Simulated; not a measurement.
Runs of the program on NiBi. The structure is hexagonal, space group P6_3/mmc (No. 194). Conventional cell: a = 4.118 Å, b = 4.118 Å, c = 5.244 Å, α = 90.00°, β = 90.00°, γ = 120.00°. Bi (site symmetry -6m2) has 6 Ni at 2.71 Å as nearest neighbours. Around Ni (site symmetry -3m) lie 2 Ni at 2.62 Å and 6 Bi at 2.71 Å. The cell comes from a database or a generator and needn't be the stable form of this composition.

```csv
task,level,cutoff (eV),basis error allowed,pressure (GPa),moment (μB)
band structure,LDA,254,0.002 eV/atom,-5.3,0.00
single point,PBEsol,274,0.001 eV/atom,-2.1,0.00
band structure,PBEsol,253,0.002 eV/atom,-2.1,0.00
band structure,r2SCAN,253,0.002 eV/atom,(a),0.00
```

Alike in all rows: potentials or basis all-electron LAPW, scalar-relativistic; spin collinear, ferromagnetic start; cell as given; k mesh 8 × 8 × 5; smearing fermi-dirac 0.05 eV.

Problem. Estimate the missing entries.

Solution. (a) -0.1.

Not every run made on this cell is shown here.

Time and hardware: 4 timed runs behind this (inputs of 4 atoms) took 28 to 53 s of wall time each, on 4 threads of Arm Neoverse V2. Of these: PBEsol single point, 28 s; r2SCAN band structure, 53 s. This isn't a like-for-like benchmark. The hosts were shared with other jobs. The program was a development build.
